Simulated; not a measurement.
**BaOsO3: from BaO and OsO2**

Aim: the energy of forming BaOsO3 from BaO and OsO2. Each solid is relaxed by PAW and solved again at that cell by the other methods. The runs shown use PAW, LAPW and norm-conserving. Its runs: product relaxed (PAW); product (LAPW and norm-conserving); reactant 1 relaxed (PAW); reactant 1 (LAPW and norm-conserving); reactant 2 relaxed (PAW); reactant 2 (LAPW and norm-conserving).

Method: DFT PBE, with the methods named in each step.

### 1 The structure to begin with

Symmetry: Pm-3m, No. 221, cubic system. Conventional cell: a = 4.064 Å, b = 4.064 Å, c = 4.064 Å, α = 90.00°, β = 90.00°, γ = 90.00°. Ba (site symmetry m-3m) is surrounded by 12 O at 2.87 Å. Around Os (site symmetry m-3m) lie 6 O at 2.03 Å. O (site symmetry 4/mmm) has 2 Os at 2.03 Å and 4 Ba at 2.87 Å as nearest neighbours.

Coordinates:

```
Ba Os O
1.0
     4.06423    0.00000    0.00000
     0.00000    4.06423    0.00000
     0.00000    0.00000    4.06423
Ba Os O
1 1 3
Direct
  0.00000 0.00000 0.00000
  0.50000 0.50000 0.50000
  0.00000 0.50000 0.50000
  0.50000 0.00000 0.50000
  0.50000 0.50000 0.00000
```

Atoms are numbered in the order of the input: Ba1, Os2, O3, O4, O5.

### 2 Product relaxed, PAW

input.yaml

```yaml
crystal:
  lattice:
    - [4.06423, 0.0, 0.0]
    - [0.0, 4.06423, 0.0]
    - [0.0, 0.0, 4.06423]
  atoms:
    - { symbol: Ba, position: [0.0, 0.0, 0.0] }
    - { symbol: Os, position: [0.5, 0.5, 0.5], spin: 1.0 }
    - { symbol: O, position: [0.0, 0.5, 0.5] }
    - { symbol: O, position: [0.5, 0.0, 0.5] }
    - { symbol: O, position: [0.5, 0.5, 0.0] }
magnetization:
  spin_polarized: true
kpoints:
  mp_grid: { grid: [8, 8, 8] }
scf:
  occupations: { method: fermi_dirac, width: 0.05 }
hamiltonian:
  xc: pbe
  pseudopotentials: { kind: paw }
output:
  forces: true
  stress: true
  eigenvalues: true
relax:
  f_tol: 0.005
  max_steps: 50
  cell: {}
```

Run with:

```bash
$ dft run input.yaml --threads 2 --pin off --max-ram 5120MiB --backend cpu --events-out ev --progress --plain --runs-dir out
```

What it wrote, shortened:

```text
[...]
Pseudopotentials: kind: paw
Pseudopotential: Ba, paw, valence charge 10, recommended cutoff 420 eV (normal)
Pseudopotential: Os, paw, valence charge 16, recommended cutoff 420 eV (normal)
Pseudopotential: O, paw, valence charge 6, recommended cutoff 420 eV (normal)
Functional definition: PBE
[...]
Crystal: 5 atoms, lattice volume = 67.133 Å³
Basis set: ecut = 420 eV, 1357 PW (Γ), exchange–correlation on 60×60×60 points (8 copies of the dense FFT grid, shifted against one another)
Bands: 28, of which v1, the nominal top of the filled ones, is band 22 counted from 1 (21 counted from 0)
Symmetry: 48 space group operations
Space group: Pm-3m (ITA 221), of the structure as read, at distance tolerance 4.1e-5 Å
[...]
relax step   3: F+E_penalty+E_count = -19037.27865290 eV  Δ(F+E_penalty+E_count) = +3.163e-4 eV  max|allowed force component| = 6.879e-29 eV/Å  Δτ_max = 0.0000 Å  P = -0.029 GPa  Ω = 65.947 Å³  energy of the carried Pulay correction = +4.044e-3 eV  (9 SCF iters, dr2 threshold 5.00e-7 eV, accepted)
[...]
SCF iter   1: F=—  HF=-19037.275158 eV  |F-HF|=—  |Δ(HF+E_count)|=         —  Δρ=6.76e-5 (↑6.76e-5 ↓6.64e-5)  dr2=2.24e-6  dr2_m=1.59e-8  M=0.409 μB ∫|m|=0.413 μB  β_m=0.65  ethr=2.89e-7  ⟨swp⟩=3.7  Hψ=14916  notcnv=0
[...]
spin=Collinear: Kerker preconditioning applied to the charge; magnetization (m = ρ↑ − ρ↓) channel mixes plain (no charge-response kernel on spin).
```

### 3 The output, continued: product relaxed, PAW files

Output, continued:

```text
SCF iter   2: F=—  HF=-19037.275159 eV  |F-HF|=—  |Δ(HF+E_count)|=   9.74e-7  Δρ=2.58e-5 (↑2.58e-5 ↓2.55e-5)  dr2=6.24e-7  dr2_m=1.98e-9  M=0.409 μB ∫|m|=0.413 μB  β_m=0.48  ethr=5.09e-9  ⟨swp⟩=2.1  Hψ=3466  notcnv=0
SCF iter   3: F=—  HF=-19037.275160 eV  |F-HF|=—  |Δ(HF+E_count)|=   3.23e-7  Δρ=1.48e-5 (↑1.48e-5 ↓1.45e-5)  dr2=1.22e-7  dr2_m=2.67e-9  M=0.409 μB ∫|m|=0.413 μB  β_m=0.72  ethr=1.42e-9  ⟨swp⟩=2.1  Hψ=2977  notcnv=0
SCF iter   4: F=—  HF=-19037.275160 eV  |F-HF|=—  |Δ(HF+E_count)|=   2.45e-7  Δρ=2.59e-6 (↑2.59e-6 ↓1.58e-6)  dr2=4.43e-9  dr2_m=1.94e-9  M=0.409 μB ∫|m|=0.413 μB  β_m=0.86  ethr=2.78e-10  ⟨swp⟩=2.1  Hψ=3127  notcnv=0
SCF iter   5: F=—  HF=-19037.275160 eV  |F-HF|=—  |Δ(HF+E_count)|=   1.09e-8  Δρ=1.52e-6 (↑1.52e-6 ↓1.29e-6)  dr2=4.88e-10  dr2_m=1.15e-9  M=0.409 μB ∫|m|=0.413 μB  β_m=0.93  ethr=1.01e-11  ⟨swp⟩=2.0  Hψ=3494  notcnv=0
SCF iter   6: F=—  HF=-19037.275160 eV  |F-HF|=—  |Δ(HF+E_count)|=  2.84e-10  Δρ=1.19e-6 (↑7.88e-7 ↓1.19e-6)  dr2=1.22e-9  dr2_m=4.17e-10  M=0.409 μB ∫|m|=0.413 μB  β_m=0.97  ethr=1.11e-12  ⟨swp⟩=2.9  Hψ=3947  notcnv=0
SCF iter   7: F=—  HF=-19037.275160 eV  |F-HF|=—  |Δ(HF+E_count)|=   1.50e-9  Δρ=7.12e-7 (↑6.48e-7 ↓7.12e-7)  dr2=2.26e-10  dr2_m=2.45e-10  M=0.409 μB ∫|m|=0.413 μB  β_m=0.98  ethr=1.11e-12  ⟨swp⟩=2.0  Hψ=3515  notcnv=0
SCF iter   8: F=—  HF=-19037.275160 eV  |F-HF|=—  |Δ(HF+E_count)|=  1.13e-10  Δρ=1.93e-7 (↑1.65e-7 ↓1.93e-7)  dr2=7.31e-11  dr2_m=4.98e-12  M=0.409 μB ∫|m|=0.413 μB  β_m=0.99  ethr=1.00e-12  ⟨swp⟩=2.1  Hψ=3535  notcnv=0
SCF iter   9: F=—  HF=-19037.275160 eV  |F-HF|=—  |Δ(HF+E_count)|=  1.27e-10  Δρ=3.23e-8 (↑3.23e-8 ↓2.86e-8)  dr2=2.23e-12  dr2_m=1.41e-13  M=0.409 μB ∫|m|=0.413 μB  β_m=1.00  ethr=1.00e-12  ⟨swp⟩=2.1  Hψ=2866  notcnv=0
SCF iter  10: F=-19037.275160 eV  HF=-19037.275160 eV  |F-HF|=0.00e0  |Δ(HF+E_count)|=    0.00e0  Δρ=7.04e-9 (↑7.04e-9 ↓6.07e-9)  dr2=1.61e-13  dr2_m=4.22e-16  M=0.409 μB ∫|m|=0.413 μB  ethr=1.00e-12  ⟨swp⟩=3.0  Hψ=5888  notcnv=0
SCF 4 converged in 10 iterations: F = -19037.275160 eV  dr2 = 1.61e-13
relax step   4: F+E_penalty+E_count = -19037.27515985 eV  Δ(F+E_penalty+E_count) = +3.493e-3 eV  max|allowed force component| = 7.342e-29 eV/Å  Δτ_max = 0.0000 Å  P = -0.127 GPa  Ω = 65.947 Å³  stress off target by 1.27e-1 GPa  SCF on the basis re-selected at this cell (its energy is not comparable with the rows above)  (10 SCF iters)
basis re-selected at this cell: Δ(F+E_penalty+E_count) = +3.493e-3 eV, ΔP = -0.098 GPa vs the last step (what re-selecting the basis moved, of the pressure what is left beyond the Pulay correction that the steps carried, after the strain that the cell walked since its last selection, with what the two solves' SCF thresholds leave and, on support functions, any second-order correction that the steps lacked; it is no measure of the basis error at this ecutwfc). This SCF's stress stands 1.27e-1 GPa from its target on what of the cell is left free (relax.cell.stress_tol is 5.00e-2 GPa) and its largest allowed force component is 7.34e-29 eV/Å (relax.f_tol is 5.00e-3 eV/Å): not within both, so this SCF does not close the relaxation
Crystal: 5 atoms, lattice volume = 65.901 Å³
iter 1 solved again at ethr=1.16e-8 eV; its pass at ethr=3.10e-3 eV (dr2=5.11e-6 eV) is discarded
SCF iter   1: F=—  HF=-19037.275333 eV  |F-HF|=—  |Δ(HF+E_count)|=         —  Δρ=4.76e-5 (↑4.76e-5 ↓4.28e-5)  dr2=4.42e-6  dr2_m=8.93e-8  M=0.408 μB ∫|m|=0.412 μB  β_m=0.65  ethr=1.16e-8  ⟨swp⟩=2.1  Hψ=9953  notcnv=0
preconditioner: auto → Kerker (q_TF=auto, 2.401 Å⁻¹)  [metal: Δε(μ)=0.014 eV  Ē_g=13.234 eV  σ=0.050 eV  W_gap=0.07  n_scr=18 (ndim 8)  ℏωp=27.4 eV  f_vac=0.000  D(μ)=3.86/eV (n_scr^D=32)]
spin=Collinear: Kerker preconditioning applied to the charge; magnetization (m = ρ↑ − ρ↓) channel mixes plain (no charge-response kernel on spin).
SCF iter   2: F=—  HF=-19037.275332 eV  |F-HF|=—  |Δ(HF+E_count)|=   1.57e-6  Δρ=2.65e-5 (↑2.65e-5 ↓2.00e-5)  dr2=6.00e-7  dr2_m=1.67e-7  M=0.408 μB ∫|m|=0.412 μB  β_m=0.45  ethr=1.00e-8  ⟨swp⟩=2.0  Hψ=3088  notcnv=0
SCF iter   3: F=—  HF=-19037.275332 eV  |F-HF|=—  |Δ(HF+E_count)|=   3.27e-7  Δρ=1.91e-5 (↑1.91e-5 ↓1.69e-5)  dr2=1.71e-7  dr2_m=1.62e-7  M=0.408 μB ∫|m|=0.411 μB  β_m=0.72  ethr=1.36e-9  ⟨swp⟩=2.0  Hψ=3188  notcnv=0
SCF iter   4: F=—  HF=-19037.275333 eV  |F-HF|=—  |Δ(HF+E_count)|=   7.42e-7  Δρ=1.67e-5 (↑1.31e-5 ↓1.67e-5)  dr2=6.18e-8  dr2_m=1.26e-7  M=0.406 μB ∫|m|=0.410 μB  β_m=0.86  ethr=3.90e-10  ⟨swp⟩=2.0  Hψ=3299  notcnv=0
SCF iter   5: F=—  HF=-19037.275333 eV  |F-HF|=—  |Δ(HF+E_count)|=   1.54e-7  Δρ=9.36e-6 (↑9.17e-6 ↓9.36e-6)  dr2=1.34e-8  dr2_m=4.99e-8  M=0.405 μB ∫|m|=0.409 μB  β_m=0.93  ethr=1.40e-10  ⟨swp⟩=2.2  Hψ=3566  notcnv=0
SCF iter   6: F=—  HF=-19037.275333 eV  |F-HF|=—  |Δ(HF+E_count)|=   2.46e-8  Δρ=5.97e-6 (↑5.97e-6 ↓4.93e-6)  dr2=5.62e-8  dr2_m=8.66e-9  M=0.403 μB ∫|m|=0.407 μB  β_m=0.97  ethr=3.05e-11  ⟨swp⟩=2.7  Hψ=3955  notcnv=0
SCF iter   7: F=—  HF=-19037.275333 eV  |F-HF|=—  |Δ(HF+E_count)|=   7.29e-8  Δρ=2.30e-6 (↑1.29e-6 ↓2.30e-6)  dr2=1.22e-8  dr2_m=2.37e-10  M=0.402 μB ∫|m|=0.406 μB  β_m=0.98  ethr=3.05e-11  ⟨swp⟩=2.4  Hψ=3686  notcnv=0
SCF iter   8: F=-19037.275333 eV  HF=-19037.275333 eV  |F-HF|=2.17e-9  |Δ(HF+E_count)|=   9.79e-9  Δρ=8.80e-7 (↑7.11e-7 ↓8.80e-7)  dr2=2.63e-9  dr2_m=2.68e-11  M=0.402 μB ∫|m|=0.406 μB  ethr=2.78e-11  ⟨swp⟩=3.1  Hψ=6237  notcnv=0
SCF 5 converged in 8 iterations: F = -19037.275333 eV  dr2 = 2.63e-9
relax step   5: F+E_penalty+E_count = -19037.27533312 eV  Δ(F+E_penalty+E_count) = -1.733e-4 eV  max|allowed force component| = 2.398e-29 eV/Å  Δτ_max = 0.0000 Å  P = -0.002 GPa  Ω = 65.901 Å³  energy of the carried Pulay correction = +1.549e-4 eV  (8 SCF iters, dr2 threshold 4.02e-8 eV, accepted)
Basis set: ecut = 420 eV, 1309 PW (Γ), exchange–correlation on 54×54×54 points (8 copies of the dense FFT grid, shifted against one another)
iter 1 solved again at ethr=3.17e-7 eV; its pass at ethr=3.10e-3 eV (dr2=1.40e-4 eV) is discarded
SCF iter   1: F=—  HF=-19037.275148 eV  |F-HF|=—  |Δ(HF+E_count)|=         —  Δρ=3.49e-6 (↑3.49e-6 ↓3.28e-6)  dr2=4.22e-9  dr2_m=1.78e-10  M=0.402 μB ∫|m|=0.406 μB  β_m=0.65  ethr=3.17e-7  ⟨swp⟩=3.6  Hψ=14843  notcnv=0
eigensolver tolerance schedule: the retry pair's looser diagonalisation over-reported the residual by 33046.13 of it (diagonalisation noise at an unbounded share of the residual, at the tolerance the schedule requests for it); recorded, not acted on — ethr = c·dr2/N_el stays at c = 1.0e-1
preconditioner: auto → Kerker (q_TF=auto, 2.401 Å⁻¹)  [metal: Δε(μ)=0.014 eV  Ē_g=13.234 eV  σ=0.050 eV  W_gap=0.07  n_scr=18 (ndim 8)  ℏωp=27.4 eV  f_vac=0.000  D(μ)=3.87/eV (n_scr^D=32)]
spin=Collinear: Kerker preconditioning applied to the charge; magnetization (m = ρ↑ − ρ↓) channel mixes plain (no charge-response kernel on spin).
SCF iter   2: F=—  HF=-19037.275147 eV  |F-HF|=—  |Δ(HF+E_count)|=   7.62e-7  Δρ=1.31e-6 (↑1.31e-6 ↓1.25e-6)  dr2=9.88e-10  dr2_m=1.02e-10  M=0.402 μB ∫|m|=0.406 μB  β_m=0.59  ethr=9.60e-12  ⟨swp⟩=4.0  Hψ=5157  notcnv=0
SCF iter   3: F=—  HF=-19037.275147 eV  |F-HF|=—  |Δ(HF+E_count)|=   1.57e-9  Δρ=5.81e-7 (↑5.81e-7 ↓4.79e-7)  dr2=1.97e-10  dr2_m=8.48e-11  M=0.402 μB ∫|m|=0.406 μB  β_m=0.80  ethr=2.25e-12  ⟨swp⟩=2.1  Hψ=3133  notcnv=0
SCF iter   4: F=—  HF=-19037.275147 eV  |F-HF|=—  |Δ(HF+E_count)|=  1.71e-10  Δρ=3.50e-7 (↑3.50e-7 ↓2.98e-7)  dr2=2.59e-11  dr2_m=6.00e-11  M=0.402 μB ∫|m|=0.406 μB  β_m=0.90  ethr=1.00e-12  ⟨swp⟩=2.1  Hψ=2992  notcnv=0
SCF iter   5: F=—  HF=-19037.275147 eV  |F-HF|=—  |Δ(HF+E_count)|=  5.09e-11  Δρ=1.84e-7 (↑1.03e-7 ↓1.84e-7)  dr2=5.74e-11  dr2_m=5.71e-12  M=0.402 μB ∫|m|=0.406 μB  β_m=0.95  ethr=1.00e-12  ⟨swp⟩=1.6  Hψ=2354  notcnv=0
SCF iter   6: F=-19037.275147 eV  HF=-19037.275147 eV  |F-HF|=7.28e-12  |Δ(HF+E_count)|=  2.18e-11  Δρ=9.04e-8 (↑9.04e-8 ↓5.67e-8)  dr2=4.84e-12  dr2_m=2.37e-12  M=0.402 μB ∫|m|=0.406 μB  ethr=1.00e-12  ⟨swp⟩=4.3  Hψ=7223  notcnv=0
SCF 6 converged in 6 iterations: F = -19037.275147 eV  dr2 = 4.84e-12
relax step   6: F+E_penalty+E_count = -19037.27514698 eV  Δ(F+E_penalty+E_count) = +1.861e-4 eV  max|allowed force component| = 8.993e-30 eV/Å  Δτ_max = 0.0000 Å  P = -0.004 GPa  Ω = 65.901 Å³  stress off target by 4.27e-3 GPa  SCF on the basis re-selected at this cell (its energy is not comparable with the rows above)  (6 SCF iters)
basis re-selected at this cell: Δ(F+E_penalty+E_count) = +1.861e-4 eV, ΔP = -0.002 GPa vs the last step (what re-selecting the basis moved, of the pressure what is left beyond the Pulay correction that the steps carried, after the strain that the cell walked since its last selection, with what the two solves' SCF thresholds leave and, on support functions, any second-order correction that the steps lacked; it is no measure of the basis error at this ecutwfc). The dense FFT grid was sized anew with the basis: this SCF ran on 27×27×27 points, the steps before it on 30×30×30, so part of this shift can come from that change (see relax.cell in the input reference). This SCF's stress stands 4.27e-3 GPa from its target on what of the cell is left free (relax.cell.stress_tol is 5.00e-2 GPa) and its largest allowed force component is 8.99e-30 eV/Å (relax.f_tol is 5.00e-3 eV/Å): within both
SCF converged after 6 iterations
Magnetization: 0.4022 μB (22.2011 up, 21.7989 down)
Absolute magnetization: 0.4065 μB (∫|ρ↑−ρ↓|, with the PAW one-centre terms)
Spin contamination: 0.0003 ħ² per cell (⟨S²⟩ above its minimum at these occupations)
Per-site moments (μB) at R_I (Å): [(0.001102986746989719, 1.1781678756594767), (0.1867965653653936, 0.8330904942549651), (0.037696670775448554, 0.8330904942549651), (0.037696670775448755, 0.8330904942549651), (0.0376966707754486, 0.8330904942549651)]
Free energy (F): -19037.275147 eV
Harris-Foulkes:  -19037.275147 eV  (|F-HF|=7.28e-12)
Internal energy: -19037.243168 eV  (E = F + TS)
E sigma→0 (E₀):  -19037.259158 eV
Entropy (-TS):   -0.031979 eV (-6.396 meV/atom)
Fermi energy:    14.201387 eV
--- Per-component energies (eV) ---
  E_band       = -175.981931
  E_kinetic    = 1258.009871
  E_local      = -2673.236664  (includes V_loc(G=0)·N_el)
  E_nonlocal   = 199.304089
  E_hartree    = 1046.857989
  E_xc         = -656.050784
  E_vxc        = -702.120298  (∫ρ·V_xc dr)
  E_paw        = -14711.504537  (= ΣΔE_a)
  E_vpaw       = -351.662211  (= ΣTr[D̂ρ^β])
  E_aug_tail   = 0.007257  (compensation charges beyond the density's cutoff)
  E_ewald      = -3500.630389
  E_smearing   = -0.031979  (= −TS)
  E_closure    = 0.000000  (closes the sum)
  Σ components = -19037.275147   (vs F -19037.275147, Δ=0.00e0)
--- Forces (eV/Å), atoms counted from 1 ---
  atom   1  Ba     0.00000000     0.00000000    -0.00000000
  atom   2  Os     0.00000000    -0.00000000     0.00000000
  atom   3  O      0.00000000     0.00000000    -0.00000000
  atom   4  O      0.00000000    -0.00000000    -0.00000000
  atom   5  O     -0.00000000     0.00000000    -0.00000000
  max |Σ_I F_I| component: 1.12e-29 eV/Å
--- Stress (GPa, compression-positive) ---
       -0.004273      -0.000000       0.000000
       -0.000000      -0.004273       0.000000
        0.000000       0.000000      -0.004273
  P = ⅓ Tr σ = -0.0043 GPa (-0.043 kbar)
--- Band table (eV; the first three rows and the last of 70) ---
  k-point 0 ↑: bands = ["-73.4582", "-32.9000", "-32.9000", "-32.9000", "-12.9091", "-5.7898", "-5.1003", "-5.1003", "1.8945", "1.8945", "1.8945", "8.8601", "8.8601", "8.8601", "10.3712", "10.3712", "10.3712", "11.1205", "11.1205", "11.1205", "11.2773", "11.2773", "11.2773", "14.4941", "14.4941", "16.9062", "16.9062", "18.0282"]
  k-point 1 ↑: bands = ["-73.4582", "-32.9018", "-32.8999", "-32.8999", "-12.8927", "-5.7846", "-5.0963", "-5.0668", "1.9148", "1.9148", "1.9410", "8.3249", "8.8252", "8.8252", "9.9118", "9.9118", "10.2591", "10.6936", "10.8933", "10.8933", "11.2915", "12.0328", "12.0328", "14.4951", "15.1822", "17.1649", "17.1867", "18.4400"]
  k-point 2 ↑: bands = ["-73.4582", "-32.9062", "-32.8997", "-32.8997", "-12.8525", "-5.8206", "-5.0868", "-4.9227", "1.9648", "1.9648", "2.0535", "7.1592", "8.7263", "8.7263", "9.3289", "9.3289", "10.0105", "10.1116", "10.7146", "10.7146", "11.3263", "13.0041", "13.0041", "14.4974", "16.1450", "17.8032", "17.9188", "19.6574"]
  k-point 34 ↓: bands = ["-73.3172", "-32.7338", "-32.7338", "-32.7338", "-12.6590", "-4.6039", "-4.6039", "-4.6039", "1.1826", "1.1826", "1.1826", "5.4039", "5.8895", "5.8895", "8.4082", "8.4082", "8.4082", "11.5456", "11.5456", "11.5456", "15.2679", "15.2679", "15.2679", "18.2912", "18.2912", "18.2912", "20.3912", "20.3912"]
--- Relaxed structure (4 steps of the walk, 4 accepted, 2 SCFs on fresh bases) ---
  F+E_penalty+E_count = -19037.27514698 eV   max|allowed force component| = 8.993e-30 eV/Å   (the final SCF, on the basis selected at the relaxed cell)
  cell:  # Å, volume = 65.9014 Å³
    - [4.039226638811952, -1.9108836166967106e-34, -1.925929944387236e-34]
    - [-1.9108836166967106e-34, 4.039226638811952, 0.0]
    - [-4.49383653690355e-34, 0.0, 4.039226638811952]
  atoms:
    - { symbol: Ba, position: [-3.9489438852757556e-37, -4.343838272929868e-36, -4.6400090641318316e-36] }
    - { symbol: Os, position: [0.5, 0.5, 0.5] }
    - { symbol: O, position: [5.923415826993412e-37, 0.5, 0.5] }
    - { symbol: O, position: [0.5, 1.332768560929429e-36, 0.5] }
    - { symbol: O, position: [0.5, 0.5, 1.5302157552008443e-36] }
```

Run time: 17 s. Hardware: 2 threads of Intel Xeon 6975P-C (Granite Rapids), shared host; peak memory 0.51 GiB.

Relaxation path:

```
step  energy from step 1 (eV/cell)  largest force component (eV/Å)  pressure (GPa)  volume (Å³)
   1                        0.0000                          0.0000           -3.13        67.13
   2                       -0.0163                          0.0000            0.79        65.65
   3                       -0.0160                          0.0000           -0.03        65.95
   4                       -0.0125                          0.0000           -0.13        65.95
   5                       -0.0126                          0.0000            0.00        65.90
   6                       -0.0124                          0.0000            0.00        65.90
```

Step 1 is the start. Steps 4, 6 repeat the geometry before on a plane-wave basis chosen anew for that cell, so the energy can jump there without any move; the table keeps such jumps.

| input's cell | before | after | change |
| --- | --- | --- | --- |
| a (Å) | 4.064 | 4.039 | -0.6 % |
| b (Å) | 4.064 | 4.039 | -0.6 % |
| c (Å) | 4.064 | 4.039 | -0.6 % |
| volume (Å³/atom) | 13.43 | 13.18 | -1.8 % |

Result: pressure 0.00 GPa; no gap; spin moments Ba1 0.00, Os2 0.19, O3 0.04 μB.

(Continued in part 2 of 3.)
